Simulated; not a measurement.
The system is CsO.

```xyz
4
Lattice="2.0375 -6.2233 0.0000 2.0375 6.2233 0.0000 0.0000 0.0000 4.4498" Properties=species:S:1:pos:R:3 pbc="T T T"
Cs    2.0375    1.5566    1.1124
Cs    2.0375   -1.5566    3.3373
O     2.0375    4.7692    1.1124
O     2.0375   -4.7692    3.3373
```

The cell comes from a database or a generator and needn't be the stable form of this composition.

- Program: an electronic-structure code
- Task: single point
- Functional: PBE
- Potentials or basis: built-in PAW
- Cutoff: 420 eV (not typed: the program's choice for these potentials)
- k mesh: 7 × 7 × 6
- Occupations: fermi-dirac, width 0.05 eV
- Spin: no spin polarisation

On this cell: pressure -1.2 GPa; largest force 0.062 eV/Å; band gap on the k mesh none (metal or under the smearing width).

The same run follows on a disturbed copy (atoms moved at random, drawn with an rms of 0.05 Å):

```xyz
4
Lattice="2.0375 -6.2233 0.0000 2.0375 6.2233 0.0000 0.0000 0.0000 4.4498" Properties=species:S:1:pos:R:3 pbc="T T T"
Cs    2.0431    1.5828    1.1046
Cs    1.9967   -1.5216    3.3652
O     2.0492    4.7313    1.0614
O     2.0435   -4.7563    3.3536
```

**Question.** What changes?

**Answer.** The energy (extrapolated to zero smearing) moves by +1.2 meV/atom; pressure -1.1 GPa; largest force 0.147 eV/Å; band gap on the k mesh none (metal or under the smearing width).

Forces in eV/Å, atoms in the order of the input:
```
Cs   0.000  0.072  0.037
Cs   0.041 -0.104 -0.096
O   -0.039 -0.007  0.080
O   -0.001  0.039 -0.021
```

Stress tensor (GPa, compression positive):
```
-1.77  0.07 -0.02
 0.07 -0.03  0.05
-0.02  0.05 -1.50
```

Time and hardware: of two timed runs behind this (PBE single point; inputs of 4 atoms), the shorter needed 9.6 s of wall time and the longer 43 s, on 2 threads of AMD EPYC (Zen 3). Launch command: `dft run input.yaml --threads 2 --pin off --max-ram 5120MiB --backend cpu --events-out ev --progress --plain --runs-dir out`. The hosts were shared with other jobs. The program was a development build.
